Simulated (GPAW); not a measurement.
The system is BaGaGeH.

```
Ba Ge Ga H
1.0
     4.33440    0.00000    0.00000
    -2.16720    3.75370    0.00000
     0.00000    0.00000    5.18950
Ba Ge Ga H
1 1 1 1
Direct
  0.00000 0.00000 0.00000
  0.33333 0.66667 0.44370
  0.66667 0.33333 0.54320
  0.66667 0.33333 0.87300
```

Base run:

```yaml
Program: GPAW 26.7.0
Functional: PBE
Potentials_or_basis: GPAW PAW data sets (gpaw-data 1.2.1)
Cutoff: 600 eV
Basis: pw
k_mesh: 7 × 7 × 5
Occupations: gaussian, width 0.05 eV
Spin: no spin polarisation
```

Its results: band gap on the k mesh 0.56 eV, direct; pressure 2.1 GPa; largest force 0.421 eV/Å.

Q: The run is repeated on the same cell with these changes: functional from PBE to PBEsol; potentials or basis from GPAW PAW data sets (gpaw-data 1.2.1) to PAW data sets generated in the run's folder for this functional. What comes out?

A: Band gap on the k mesh 0.57 eV, direct; pressure -0.5 GPa; largest force 0.392 eV/Å.

Caveats: spin-orbit coupling is left out, which moves the levels of the heavy elements; an odd mesh through Γ misses points on the zone boundary, where band edges often lie.

Wall time of the runs with 4 atoms in the input: PBE single point, 24 s; PBEsol single point, 28 s. They ran on one thread of Arm Neoverse V2. Each time covers all that its run computed. The hosts were shared, so the times are rough.
